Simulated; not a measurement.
## All-electron card of HfH₂

```yaml
crystal:
  lattice:
    - [-1.73900, 1.73900, 2.18050]
    - [1.73900, -1.73900, 2.18050]
    - [1.73900, 1.73900, -2.18050]
  atoms:
    - { symbol: Hf, position: [0.00000, 0.00000, 0.00000] }
    - { symbol: H, position: [0.75000, 0.25000, 0.50000] }
    - { symbol: H, position: [0.25000, 0.75000, 0.50000] }
```

Atoms are numbered in the order listed.

The cell is COD entry 2310961, as deposited and not checked against the literature; nothing was relaxed.

Spin–orbit coupling is left out, though it moves levels of the heavy atoms by tenths of an eV or more.

Methods: DFT, PBE, all-electron LAPW, scalar-relativistic; DFT, PBE, PAW with the program's default frozen-core files, scalar-relativistic.

For LAPW: a Γ-centred 12×12×12 k mesh, Fermi–Dirac smearing of 0.03 eV, basis error target 0.5 meV/atom, no spin polarisation. PAW takes a cutoff of 420 eV at this cell. The runs share mesh, smearing and spin set-up. Values come from LAPW unless marked.

| Property | Result |
| --- | --- |
| Pressure at this cell | -0.48 GPa |
| Band gap | none: bands cross the Fermi level, a metal |
| Stress xx, yy, zz (compression positive) | -0.02, -0.02, -1.38 GPa |
| Density of states at the Fermi level (0.2 eV bin) | 0.44 states/eV per cell |
| Löwdin charges (with 0.05 e of the cell spilling out of the atomic basis, so their sizes and signs hang on that basis) | Hf1 0.31, H2 -0.13 e |
| Bader charges (from the PAW run) | Hf1 +1.51, H2 -0.76 e |
| Volume per atom | 8.79 Å³ |

Timing: of two timed runs behind this (inputs of 3 atoms), the shorter needed 23 s of wall time and the longer 38 s, on one thread (processor not recorded). The program was a development build.
